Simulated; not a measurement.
**TaS$_{2}$: strain and displacement**

```
CELL_PARAMETERS angstrom
3.35000 0.00000 0.00000
-1.67500 2.90119 0.00000
0.00000 0.00000 5.86000
ATOMIC_POSITIONS crystal
Ta 0.00000 0.00000 0.00000
S 0.33333 0.66667 0.25000
S 0.66667 0.33333 0.75000
```

Atom numbers follow the list: Ta1, S2, S3.

Conventional cell: a = 3.350 Å, b = 3.350 Å, c = 5.860 Å, α = 90.00°, β = 90.00°, γ = 120.00°. Ta (atom 1) is surrounded by 6 S at 2.43 Å. S (atom 2) is surrounded by 3 Ta at 2.43 Å.

The cell comes from COD entry 1537360, which wasn't checked; take it as a given geometry. It differs from other determinations.

Spin polarisation is left out, and whether a magnetic state lies lower isn't shown here.

No spin–orbit coupling, which matters for the heavy atoms here.

These are results of DFT, PBEsol, all-electron LAPW, scalar-relativistic, not measurements.

Numerical set-up: a Γ-centred 8×8×4 k mesh, Fermi–Dirac smearing of 0.02 eV, basis error target 1 meV/atom, no spin polarisation.

The unchanged cell is at 4.32 GPa.

In a metal, stresses and small energies carry noise from the k mesh.

x, y and z are the Cartesian axes of the cell as listed; fractional coordinates follow a strain, and an engineering shear is twice the off-diagonal strain component.

One change gave: energy change +4 meV/atom; stress change (xx, yy, zz, yz, xz, xy) 1.15, -1.03, 0.19, -2.05, -1.01, -0.30 GPa, compression positive; change of the force on S2 (-0.122, -0.241, 0.024) eV/Å. Which change was it?
A. equal xy, yz and zx engineering shear strains of -1 %
B. equal xy, yz and zx engineering shear strains of +2 %
C. equal xy, yz and zx engineering shear strains of -2 %
D. equal xy, yz and zx engineering shear strains of +1 %

B. For equal xy, yz and zx engineering shear strains of -2 %: energy change +4 meV/atom; stress change (xx, yy, zz, yz, xz, xy) -0.93, 1.04, 0.21, 2.09, 1.07, 0.38 GPa, compression positive; change of the force on S2 (0.122, 0.251, 0.025) eV/Å. For equal xy, yz and zx engineering shear strains of -1 %: energy change under 1 meV/atom; stress change (xx, yy, zz, yz, xz, xy) -0.54, 0.51, 0.13, 0.99, 0.44, 0.06 GPa, compression positive; change of the force on S2 (0.050, 0.118, 0.015) eV/Å. For equal xy, yz and zx engineering shear strains of +1 %: energy change under 1 meV/atom; stress change (xx, yy, zz, yz, xz, xy) 0.55, -0.58, 0.13, -0.96, -0.42, -0.03 GPa, compression positive; change of the force on S2 (-0.050, -0.114, 0.015) eV/Å.

Run times: 5 timed runs behind this (inputs of 3 atoms) took 26 s to 2.7 min of wall time each (median 2.5 min), on one thread of Arm Neoverse N1 or Intel Xeon 6975P-C (Granite Rapids). Launch command: `dft run input.yaml --threads 1 --pin off --max-ram 4096MiB --backend cpu --events-out ev --progress --plain --runs-dir out`. The hosts were shared, so the times are rough. The program was a development build.
